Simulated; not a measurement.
**AlP: what the sphere radii change**

Aim: hold AlP and all else fixed and vary the sphere radii, to see how far energy and properties move.

The COD entry's cell or inner coordinates are ideal or old and differ from later refinements, so a difference from it is no clean test against experiment.

Computed with an electronic-structure code (DFT, PBE, all-electron LAPW, scalar-relativistic, unless a step's input says otherwise).

1 further run of the same task is left out (it didn't finish).

## 1. Starting point

It takes space group F-43m (No. 216, cubic). The conventional cell has a = 5.451 Å, b = 5.451 Å, c = 5.451 Å, α = 90.00°, β = 90.00°, γ = 90.00°. Al (site symmetry -43m) is surrounded by 4 P at 2.36 Å. Around P (site symmetry -43m) lie 4 Al at 2.36 Å.

Structure file:

```
Al P
1.0
     0.00000    2.72550    2.72550
     2.72550    0.00000    2.72550
     2.72550    2.72550    0.00000
Al P
1 1
Direct
  0.00000 0.00000 0.00000
  0.75000 0.75000 0.75000
```

The geometry is a database entry used as it stands. It may stem from high pressure or temperature, or be incomplete, so it serves as a test cell.

Atoms are numbered in the order of the input: Al1, P2.

## 2. With all sphere radii typed as 0.85 Å

Input file input.yaml:

```yaml
crystal:
  lattice:
    - [0.0, 2.7255, 2.7255]
    - [2.7255, 0.0, 2.7255]
    - [2.7255, 2.7255, 0.0]
  atoms:
    - { symbol: Al, position: [0.0, 0.0, 0.0] }
    - { symbol: P, position: [0.75, 0.75, 0.75] }
kpoints:
  mp_grid: { grid: [13, 13, 13] }
scf:
  occupations: { method: fermi_dirac, width: 0.03 }
hamiltonian:
  xc: pbe
  pseudopotentials:
    kind: all_electron
    lapw: { basis_error: 0.00025, muffin_tin_radii: { P: 0.85, Al: 0.85 } }
output:
  forces: true
  stress: true
  eigenvalues: true
```

## 3. With all sphere radii typed as 0.991 Å

Changes to input.yaml since step 2:

```diff
@@ -16,3 +16,3 @@
     kind: all_electron
-    lapw: { basis_error: 0.00025, muffin_tin_radii: { P: 0.85, Al: 0.85 } }
+    lapw: { basis_error: 0.00025, muffin_tin_radii: { P: 0.991, Al: 0.991 } }
 output:
```

(Steps that only read results are left out.)

**Question.** What will these runs give? Wanted: pressure, in all runs; gap, in all runs.

As calculated:

```
                                                                        quantity                                             value
largest change of energy from «all sphere radii typed as 0.85 Å» (zero smearing)  0.0 meV/atom (all sphere radii typed as 0.991 Å)
                                                    pressure, in all runs (LAPW)                                          2.68 GPa
                                                         gap, in all runs (LAPW)                                           1.61 eV
```

What this shows: Across the runs the energy spans 0.0 meV/atom. A complete basis would give the same answer for any radius, so the spread shows part of the basis error. The pressure spans under 0.01 GPa (LAPW).

These are semilocal Kohn-Sham gaps, which aren't the measured quantity. Such gaps usually fall short of the measured ones.

Cost: of two timed runs behind this (inputs of 2 atoms), the shorter took 34 s of wall time and the longer 67 s, on one thread (processor not recorded). The program was a development build.
